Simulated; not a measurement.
CuPd: the change of pressure with volume per atom

Periodic Kohn-Sham DFT of a crystal at fixed atoms; pressure and stress are positive in compression; the energy is the free energy less that of spherical unpolarised free atoms; site moments are those in the method's own spheres, positive along +z. The results are calculated, by an electronic-structure code.

Cell of the first row (space group Pm-3m, No. 221):
```
CuPd
1.0
      2.9275     0.0000     0.0000
      0.0000     2.9275     0.0000
      0.0000     0.0000     2.9275
Cu Pd
1 1
Direct
  0.00000 0.00000 0.00000
  0.50000 0.50000 0.50000
```

Settings of every row: method frozen-core PAW; functional PBE; relativity scalar; k mesh 14x14x14; filling fermi-dirac; smearing width 0.05 eV; wave cutoff 420 eV; paw set soft_2.

Atom start moment: 0 on all atoms.

| row | volume per atom (Å³) | pressure (GPa) |
| --- | --- | --- |
| 1 | 12.545 | 17.02 |
| 2 | 13.072 | ? |
| 3 | 13.339 | 4.401 |
| 4 | 13.605 | 1.081 |
| 5 | 14.139 | -4.467 |

Question: what pressure should row 2 give?

Worked fit of pressure. Take u = (V_r/V)^(2/3) − 1 with V_r = 13.472 Å³ an atom, which is twice the finite (Eulerian) strain; such expansions in the strain, on which the Birch-Murnaghan equation of state is built, carry the rest volume and the bulk modulus. The shown rows have u = 0.04868, 0.00664, -0.00653, -0.0317. Least squares give pressure = 2.6897 + 252.793 × u + 854.02 × u² GPa; a straight line predicts inner rows, each left out in turn, worse (root mean square 0.87 against 0.011 GPa). The rows lie off it by 0.001, -0.005, 0.006, -0.001 (root mean square 0.004 GPa). The pressure vanishes at u = -0.0111, or V = 13.7 Å³ an atom, and there the bulk modulus at fixed shape and fractions is B = −V dP/dV = (2/3)(1 + u) dP/du = 154 GPa. The withheld row has u = 0.0203, so the fit gives 2.6897 + 252.793 × (0.0203) + 854.02 × (0.0203)² = 8.173 GPa.

The calculation gave 8.148 GPa. The fit lies 0.025 GPa (0.12 % of the column's range) above it; its largest miss of a shown row is 0.006 GPa.

Run times: 5 timed runs behind this (inputs of 2 atoms) took 4.8 to 16 s of wall time each (median 5.6 s), on one thread (processor not recorded). The program was a development build.
